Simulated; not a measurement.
**PdGe (Pnma): equation of state**

An exercise on one series of results from a longer session: the logs are not shown, and one member is left open.

Program: an electronic-structure code. Level of theory: DFT r²SCAN, scalar-relativistic, plane waves, PAW. These are calculated values, not measurements.

## Starting point

The structure is orthorhombic, space group Pnma (No. 62). The conventional cell has a = 5.800 Å, b = 3.542 Å, c = 6.283 Å, α = 90.00°, β = 90.00°, γ = 90.00°. Around Ge (site symmetry m) lie 6 Pd at 2.49 to 2.65 Å. Pd (site symmetry m) has 6 Ge at 2.49 to 2.65 Å as nearest neighbours.

Structure file:

```cif
data_structure
_symmetry_space_group_name_H-M 'Pnma'
_symmetry_Int_Tables_number 62
_cell_length_a 5.7995
_cell_length_b 3.5420
_cell_length_c 6.2828
_cell_angle_alpha 90.000
_cell_angle_beta 90.000
_cell_angle_gamma 90.000
_cell_volume 129.06
loop_
_atom_site_label
_atom_site_type_symbol
_atom_site_symmetry_multiplicity
_atom_site_Wyckoff_symbol
_atom_site_fract_x
_atom_site_fract_y
_atom_site_fract_z
_atom_site_occupancy
Ge1 Ge 4 c 0.81424 0.75000 0.57700 1
Pd1 Pd 4 c 0.99737 0.75000 0.19119 1
```

This cell comes from an earlier session at r²SCAN: 16.133 Å³/atom at 0.03 GPa, on a 6×10×6 mesh.

Volume factors to run: 0.980, 1.020, 0.960, 1.040.

Set-up of the first run:

File input.yaml:

```yaml
crystal:
  lattice:
    - [5.7606149705, 0.0, 0.0]
    - [0.0, 3.5182743989, 0.0]
    - [0.0, 0.0, 6.2406485115]
  atoms:
    - { symbol: Ge, position: [0.8142397833, 0.75, 0.576998691] }
    - { symbol: Ge, position: [0.1857602167, 0.25, 0.423001309] }
    - { symbol: Ge, position: [0.6857602167, 0.25, 0.076998691] }
    - { symbol: Ge, position: [0.3142397833, 0.75, 0.923001309] }
    - { symbol: Pd, position: [0.9973706488, 0.75, 0.1911923661] }
    - { symbol: Pd, position: [0.0026293512, 0.25, 0.8088076339] }
    - { symbol: Pd, position: [0.5026293512, 0.25, 0.6911923661] }
    - { symbol: Pd, position: [0.4973706488, 0.75, 0.3088076339] }
basis:
  ecutwfc: 500
  ecutrho_ratio: 4
kpoints:
  mp_grid: { grid: [6, 10, 6] }
hamiltonian:
  xc: r2scan
scf:
  occupations: { method: gaussian, width: 0.05 }
output:
  forces: true
  stress: true
  eigenvalues: true
relax:
  f_tol: 0.01
  max_steps: 40
  cell: { stress_tol: 0.1, fix: [volume] }
```

Run with:

```bash
$ dft run input.yaml --threads 4 --pin off --max-ram 10240MiB --backend cpu --events-out ev --progress --plain --runs-dir out
```

Steps of the session up to this table: At 0.980 of the relaxed volume; At 1.020 of the relaxed volume; Scaling the volume by 0.960; Scaling the volume by 1.040.

One of the session's tables, all rows but one given; the rest of the session is left out.

It belongs to the step «Energy and pressure against volume». 

| volume (Å³/atom) | energy (meV/atom) | pressure (GPa) |
| --- | --- | --- |
| 15.488 | 11.87 | 6.17 |
| 15.810 | 2.85 | 2.89 |
| 16.133 | 0.00 | 0.03 |
| 16.456 | ? | ? |
| 16.778 | 10.12 | -4.84 |

**Question.** Estimate the row for volume (Å³/atom) = 16.456.

Worked estimate for «energy (meV/atom)». A straight line through the neighbours (16.133, 0.00) and (16.778, 10.12) gives 0.00 + (10.12 − 0.00) × (16.456 − 16.133) / (16.778 − 16.133) = 5.07; a parabola fitted to 3 rows on both sides gives 2.43.

**Answer.** energy (meV/atom): 2.62; pressure (GPa): -2.57. In «energy (meV/atom)» the line misses by +2.45 and the parabola by -0.19.

Wall times with 8 atoms in the input, where recorded: r2SCAN fixed-volume relaxation (4 runs), 2 to 2.4 min each; r2SCAN single point, 2.4 min. They ran on 4 threads of Intel Xeon at 2.7 GHz. This isn't a like-for-like benchmark. The hosts were shared, so the times are rough. The program was a development build.
